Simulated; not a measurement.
Wanted: the native input for a run.

```
Task                : band structure
Functional          : RPBE
Potentials or basis : all-electron LAPW, scalar-relativistic
Cutoff              : 248 eV (chosen from the basis error)
Basis error allowed : 0.001 eV/atom
k mesh              : 8 × 8 × 8
Occupations         : fermi-dirac, width 0.05 eV
Spin                : no spin polarisation
```

Crystal: HgS.

```
CELL_PARAMETERS angstrom
0.00000 2.92585 2.92585
2.92585 0.00000 2.92585
2.92585 2.92585 0.00000
ATOMIC_POSITIONS crystal
Hg 0.00000 0.00000 0.00000
S 0.75000 0.75000 0.75000
```

Measurements of this composition are mostly on another form, of space group No. 152.

These files were run (other wordings do the same):

input.yaml

```yaml
crystal:
  lattice:
    - [0.0, 2.92585, 2.92585]
    - [2.92585, 0.0, 2.92585]
    - [2.92585, 2.92585, 0.0]
  atoms:
    - { symbol: Hg, position: [0.0, 0.0, 0.0] }
    - { symbol: S, position: [0.75, 0.75, 0.75] }
kpoints:
  mp_grid: { grid: [8, 8, 8] }
  band_path:
    path:
      - [0.0, 0.0, 0.0]
      - [0.5, 0.0, 0.5]
      - [0.5, 0.25, 0.75]
      - [0.375, 0.375, 0.75]
      - [0.0, 0.0, 0.0]
      - [0.5, 0.5, 0.5]
      - [0.625, 0.25, 0.625]
      - [0.5, 0.25, 0.75]
    npoints: 10
scf:
  occupations: { method: fermi_dirac, width: 0.05 }
hamiltonian:
  xc: rpbe
  pseudopotentials: { kind: all_electron, lapw: { basis_error: 0.001 } }
output:
  forces: true
  stress: true
  eigenvalues: true
```

Potentials or basis: all-electron LAPW, scalar-relativistic.

Launch:

```console
$ dft run input.yaml --threads 1 --pin off --max-ram 3072MiB --backend cpu --events-out ev --progress --plain --runs-dir out
```

It gave:

The pressure is 6.5 GPa and the band gap along the path is none (metal or under the smearing width).

Caveat: spin-orbit coupling is left out, which moves the levels of the heavy elements.

Wall time 20 s on 1 thread of Arm Neoverse V2, with other jobs on the host, peak memory 0.28 GiB.
